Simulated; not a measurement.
Simulated. Plane-wave DFT: an element X is put into a periodic supercell of the crystal below and the atoms relax. X is one of the candidates, and is told by the neutral defect's formation energy over the elements (uncorrected), its moments where the run had spin, and its relaxed neighbours, eight at most.

```
cell
1.0
     6.2271   -1.5416    0.0062
     6.2271    1.5416    0.0062
    -1.3980    0.0000    5.7089
Ga O
4 6
Direct
  0.3415 0.3415 0.6858
  0.6585 0.6585 0.3142
  0.9101 0.9101 0.2053
  0.0899 0.0899 0.7947
  0.5040 0.5040 0.7433
  0.4960 0.4960 0.2567
  0.8263 0.8263 0.4357
  0.1737 0.1737 0.5643
  0.1635 0.1635 0.1092
  0.8365 0.8365 0.8908
```

| quantity | value |
| --- | --- |
| host atoms in supercell | 40 |
| functional | PBE |
| wave cutoff | 420 eV |
| k mesh | 2, 2, 2 |
| k shift | 0.5, 0.5, 0.5 mesh steps |
| gaussian smearing | 0.02 eV |
| start displacement | 0 angstrom |
| electrons started on | no chosen atoms |
| candidate elements | Ca, Sc, Sr, Ba, Gd, Lu |
| found formation energy | -3.033 eV |
| found moment change of cell | 7 muB |
| found absolute moment of cell | 7.02 muB |
| found largest move from host sites | 0.341 angstrom |
| found added atom moment | 6.74 muB |

| supercell vector | supercell times a (host cell vectors) | supercell times b (host cell vectors) | supercell times c (host cell vectors) |
| --- | --- | --- | --- |
| A | 0 | -1 | -1 |
| B | -2 | 1 | 0 |
| C | -2 | 2 | -1 |

```tsv
change element	change kind	change place a (host cell vectors)	change place b (host cell vectors)	change place c (host cell vectors)
X	on Ga	-2.6585	1.3415	-1.3142
```

```json
{"found neighbour element": "O", "found neighbour distance (angstrom)": "2.181"}
{"found neighbour element": "O", "found neighbour distance (angstrom)": "2.192"}
{"found neighbour element": "O", "found neighbour distance (angstrom)": "2.199"}
{"found neighbour element": "O", "found neighbour distance (angstrom)": "2.325"}
{"found neighbour element": "O", "found neighbour distance (angstrom)": "2.356"}
{"found neighbour element": "O", "found neighbour distance (angstrom)": "2.358"}
```

Task: Which element is X?

Result: Gd.

Caveats: the supercell is small.

Timing: 4 timed runs behind this (inputs of 10 to 40 atoms) took 5.6 s to 2.5 min of wall time each, on 8 threads of Arm Neoverse V2. For example: PBE single point (40 atoms), 5.6 s; PBE cell relaxation (10 atoms), 30 s; PBE relaxation (40 atoms), 2.5 min. Launch command: `dft run input.yaml --threads 8 --pin off --max-ram 16384MiB --backend cpu --events-out ev --progress --plain --runs-dir out`. The times give a sense of scale, and aren't a controlled comparison. The machines were shared with other jobs. The program was a development build.
